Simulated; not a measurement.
Geometry optimisation: input, command and trajectory.

```yaml
crystal:
  lattice:
    - [-0.0546237854, 3.5869619047, 3.6415856901]
    - [3.5869619047, -0.0546237854, 3.6415856901]
    - [3.5323381194, 3.5323381194, 0.0]
  atoms:
    - { symbol: Hf, position: [0.4998130005, 0.4998130005, 0.5001869995] }
    - { symbol: Hf, position: [0.7501869995, 0.7501869995, 0.7498130005] }
    - { symbol: Zn, position: [0.125, 0.125, 0.125] }
    - { symbol: Zn, position: [0.625, 0.125, 0.125] }
    - { symbol: Zn, position: [0.125, 0.125, 0.625] }
    - { symbol: Zn, position: [0.125, 0.625, 0.125] }
basis:
  ecutwfc: 500
kpoints:
  mp_grid: { grid: [8, 8, 8] }
hamiltonian:
  xc: r2scan
scf:
  occupations: { method: gaussian, width: 0.1 }
output:
  forces: true
  stress: true
  eigenvalues: true
relax:
  adjacent_minimum: "off"
  f_tol: 0.008
  max_steps: 40
```

```bash
dft run input.yaml --threads 1 --pin off --max-ram 2560MiB --backend cpu --events-out ev --progress --plain --runs-dir out
```

Method: DFT r2SCAN, scalar-relativistic, plane waves, PAW.

Of 5 frames 5 are shown, positions in Å and forces in eV/Å; the SCF threshold varies from step to step. The mark taken_back stands on steps that the optimiser undid.

```xyz
6
Lattice="-0.0546 3.5870 3.6416 3.5870 -0.0546 3.6416 3.5323 3.5323 0.0000" Properties=species:S:1:pos:R:3:forces:R:3 pbc="T T T" step=1 free_energy_over_end_meV_per_atom=0.00
Hf    3.5323    3.5323    3.6402    0.0000    0.0000   -0.0132
Hf    5.2985    5.2985    5.4637    0.0000    0.0000    0.0132
Zn    0.8831    0.8831    0.9104    0.0000    0.0000    0.0000
Zn    0.8558    2.6766    2.7312    0.0000    0.0000    0.0000
Zn    2.6493    2.6493    0.9104    0.0000    0.0000    0.0000
Zn    2.6766    0.8558    2.7312    0.0000    0.0000    0.0000
6
Lattice="-0.0546 3.5870 3.6416 3.5870 -0.0546 3.6416 3.5323 3.5323 0.0000" Properties=species:S:1:pos:R:3:forces:R:3 pbc="T T T" step=2 free_energy_over_end_meV_per_atom=0.01 taken_back
Hf    3.5323    3.5323    3.6363    0.0000    0.0000    0.0244
Hf    5.2985    5.2985    5.4677    0.0000    0.0000   -0.0244
Zn    0.8831    0.8831    0.9104    0.0000    0.0000    0.0000
Zn    0.8558    2.6766    2.7312    0.0000    0.0000    0.0000
Zn    2.6493    2.6493    0.9104    0.0000    0.0000    0.0000
Zn    2.6766    0.8558    2.7312    0.0000    0.0000    0.0000
6
Lattice="-0.0546 3.5870 3.6416 3.5870 -0.0546 3.6416 3.5323 3.5323 0.0000" Properties=species:S:1:pos:R:3:forces:R:3 pbc="T T T" step=3 free_energy_over_end_meV_per_atom=0.00
Hf    3.5323    3.5323    3.6402    0.0000    0.0000   -0.0135
Hf    5.2985    5.2985    5.4637    0.0000    0.0000    0.0135
Zn    0.8831    0.8831    0.9104    0.0000    0.0000    0.0000
Zn    0.8558    2.6766    2.7312    0.0000    0.0000    0.0000
Zn    2.6493    2.6493    0.9104    0.0000    0.0000    0.0000
Zn    2.6766    0.8558    2.7312    0.0000    0.0000    0.0000
6
Lattice="-0.0546 3.5870 3.6416 3.5870 -0.0546 3.6416 3.5323 3.5323 0.0000" Properties=species:S:1:pos:R:3:forces:R:3 pbc="T T T" step=4 free_energy_over_end_meV_per_atom=0.01 taken_back
Hf    3.5323    3.5323    3.6362    0.0000    0.0000    0.0252
Hf    5.2985    5.2985    5.4677    0.0000    0.0000   -0.0252
Zn    0.8831    0.8831    0.9104    0.0000    0.0000    0.0000
Zn    0.8558    2.6766    2.7312    0.0000    0.0000    0.0000
Zn    2.6493    2.6493    0.9104    0.0000    0.0000    0.0000
Zn    2.6766    0.8558    2.7312    0.0000    0.0000    0.0000
6
Lattice="-0.0546 3.5870 3.6416 3.5870 -0.0546 3.6416 3.5323 3.5323 0.0000" Properties=species:S:1:pos:R:3:forces:R:3 pbc="T T T" step=5 free_energy_over_end_meV_per_atom=0.00
Hf    3.5323    3.5323    3.6388    0.0000    0.0000   -0.0001
Hf    5.2985    5.2985    5.4651    0.0000    0.0000    0.0001
Zn    0.8831    0.8831    0.9104    0.0000    0.0000    0.0000
Zn    0.8558    2.6766    2.7312    0.0000    0.0000    0.0000
Zn    2.6493    2.6493    0.9104    0.0000    0.0000    0.0000
Zn    2.6766    0.8558    2.7312    0.0000    0.0000    0.0000
```

It took 5.6 min on 1 thread of Arm Neoverse V2, on a shared host, peak memory 0.97 GiB.

Spin–orbit coupling is left out, which can shift energies with elements as heavy as these.